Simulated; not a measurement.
Zn: computed properties

Level of theory: DFT PBE, scalar-relativistic, plane waves, PAW.

Settings: cutoff 420 eV, Γ-centred mesh 18×18×8 on the computed 2-atom cell, Gaussian smearing of 0.10 eV; no spin polarisation.

The structure is relaxed at this level of theory with its symmetry kept.

Space group P6_3/mmc (No. 194). a = 2.633 Å, b = 2.633 Å, c = 5.108 Å, α = 90.00°, β = 90.00°, γ = 120.00°
```
atom site symmetry x y z
  Zn    2c      -6m2  0.3333  0.6667  0.2500
```

**Question.** Formation energy from the elements' standard states (uncorrected)?

**Answer.** -0.003 eV/atom.

**Question.** Density of states at the Fermi level?

**Answer.** 0.41 states/eV per cell.

**Question.** Bulk modulus?

**Answer.** 60 GPa.

**Question.** Its pressure derivative?

**Answer.** 4.9.

**Question.** Bader charges (e)?

**Answer.** Zn (2 in the cell) 0.00.

Cost: 7 of the runs behind this (inputs of 2 atoms) needed 10 to 26 s of wall time each (median 17 s), on one thread of Arm Neoverse V2 (where recorded). Some hosts were shared, and the program was a development build.
